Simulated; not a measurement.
This script for an equation of state with a fit of BaZn2As2, space group I4/mmm with the DFT code, driven from Python holds a mistake.

The script, `bazn2as2_eos.py`:
```python
# -*- coding: utf-8 -*-
"""Equation of state of BaZn2As2."""

import warnings

import dft as az
import numpy as np

VECTORS = np.array([
    [-2.053786, 2.053786, 6.810973],
    [2.053786, -2.053786, 6.810973],
    [2.053786, 2.053786, -6.810973],
])
SITES = [
    ("Ba", [0.0, 0.0, 0.0]),
    ("Zn", [0.75, 0.25, 0.5]),
    ("Zn", [0.25, 0.75, 0.5]),
    ("As", [0.638611, 0.638611, 0.0]),
    ("As", [0.361389, 0.361389, 0.0]),
]


def on_lattice(cell):
    crystal = az.Crystal(lattice=az.Lattice.of(cell))
    for symbol, position in SITES:
        crystal = crystal.atom(symbol, position)
    return crystal

warnings.simplefilter("ignore", az.DeckWarning)

# uniform scaling of the cell
volumes, energies, pressures = [], [], []
for scale in np.linspace(0.88, 1.12, 7):
    cell = VECTORS * scale ** (1 / 3)
    job = (
        on_lattice(cell).calculation()
        .functional("lda")
        .pseudopotentials("paw")
        .occupations("Fixed")
        .basis(500)
        .kpoints(8, 8, 8)  # the mesh must be finer for metals
        .stress()
    )
    report = job.run(threads=1, backend="cpu").report
    volumes.append(abs(np.linalg.det(cell)) / len(SITES))
    energies.append(report["free_energy_ev"] / len(SITES))
    pressures.append(np.trace(report["stress_gpa"]) / 3)
    print(f"V = {volumes[-1]:8.4f} A^3/atom  F = {energies[-1]:.5f} eV/atom  P = {pressures[-1]:8.3f} GPa")

# third-order Birch-Murnaghan: a cubic in V^(-2/3)
x = np.array(volumes) ** (-2 / 3)
poly = np.polynomial.Polynomial.fit(x, energies, 3).convert()
roots = poly.deriv().roots()
x0 = min((r.real for r in roots if abs(r.imag) < 1e-9 and poly.deriv(2)(r.real) > 0), key=lambda r: abs(r - x.mean()))
v0 = x0 ** -1.5
b0 = 4 / 9 * poly.deriv(2)(x0) * v0 ** (-7 / 3) * 160.21766
b1 = 4 + 2 / 3 * x0 * poly.deriv(3)(x0) / poly.deriv(2)(x0)
print(f"V0 = {v0:.4f} A^3/atom, B0 = {b0:.1f} GPa, dB/dP = {b1:.2f}")
```

Output of `python bazn2as2_eos.py`:
```text
RunWarning: iter 1: σ=0 fill of 32 bands saw a band overlap (occupied 11.6939 eV > unoccupied 11.2884 eV) — on an unconverged iterate often a transient of an unconverged empty band; one that stands at the close is told there (band_overlap_at_count); if the run fails to converge, the spectrum is likely genuinely metallic at σ=0 — use a smearing of finite width or the tetrahedron method (which not every kind of run takes: see the entry of scf.occupations.method in the input reference), with at [...]
RunWarning: a fill by count may have filled part of one level: at k-index 24 the highest filled band, 11.583233 eV, and the lowest empty band, 11.583233 eV, stand 0.000e0 eV apart, within the solve's uncertainty, 3.162e-4 eV. If they are one level, whatever splits it, however little, can move the result. A smearing (`scf.occupations.method` with a `width`) well over the split that the run's distortions make, where the deck can take one, can fill the level evenly. On an open shell (a free atom, [...]
RunWarning: the bands overlap at the fill by count (32 filled at each k-point of a channel): the highest filled level, 11.663461 eV at k-index 0, stands 0.3943 eV over the lowest empty one, 11.269200 eV at k-index 58, so that a fill of the lowest levels lies lower and no gap is reported. A metal, or a carrier in a host's bands, wants a smearing of finite width or the tetrahedron method (`scf.occupations.method`). A defect's level that its images broaden is meant whole, and this fill is then the [...]
V =  20.2252 A^3/atom  F = -4364.53801 eV/atom  P =    5.371 GPa
V =  21.1445 A^3/atom  F = -4364.55791 eV/atom  P =    1.680 GPa
V =  22.0638 A^3/atom  F = -4364.55873 eV/atom  P =   -1.272 GPa
V =  22.9831 A^3/atom  F = -4364.54442 eV/atom  P =   -3.625 GPa
V =  23.9025 A^3/atom  F = -4364.51806 eV/atom  P =   -5.487 GPa
V =  24.8218 A^3/atom  F = -4364.48219 eV/atom  P =   -6.958 GPa
V =  25.7411 A^3/atom  F = -4364.43882 eV/atom  P =   -8.113 GPa
V0 = 21.6395 A^3/atom, B0 = 68.8 GPa, dB/dP = 4.47
```
(Warnings from the package without file and line, shortened, repeats left out.)

The script ran to its end, but the result can't be trusted. Why?

The fault: fixed occupations, though the bands overlap at this level of theory. Mended:

```diff
--- before
+++ after
@@ -38,3 +38,3 @@
         .pseudopotentials("paw")
-        .occupations("Fixed")
+        .occupations("fermi_dirac", width=0.05)
         .basis(500)
```

The mended script runs so:

```console
$ python bazn2as2_eos.py
V =  20.2252 A^3/atom  F = -4364.53953 eV/atom  P =    5.349 GPa
V =  21.1445 A^3/atom  F = -4364.55915 eV/atom  P =    1.633 GPa
V =  22.0638 A^3/atom  F = -4364.55973 eV/atom  P =   -1.315 GPa
V =  22.9831 A^3/atom  F = -4364.54521 eV/atom  P =   -3.655 GPa
V =  23.9025 A^3/atom  F = -4364.51872 eV/atom  P =   -5.507 GPa
V =  24.8218 A^3/atom  F = -4364.48275 eV/atom  P =   -6.970 GPa
V =  25.7411 A^3/atom  F = -4364.43932 eV/atom  P =   -8.120 GPa
V0 = 21.6263 A^3/atom, B0 = 68.8 GPa, dB/dP = 4.49
```

Absolute energies stand on the zero of these potentials, so only differences at equal settings mean something. Shape and fractional positions are held along the curve, so the bulk modulus is an upper value where they are free to relax. Pressure is positive in compression. This cell is a computed structure, which may not be the phase found in nature. Timing: 2.5 min on 1 thread of Arm Neoverse V1 (shared host), peak memory 0.64 GiB.
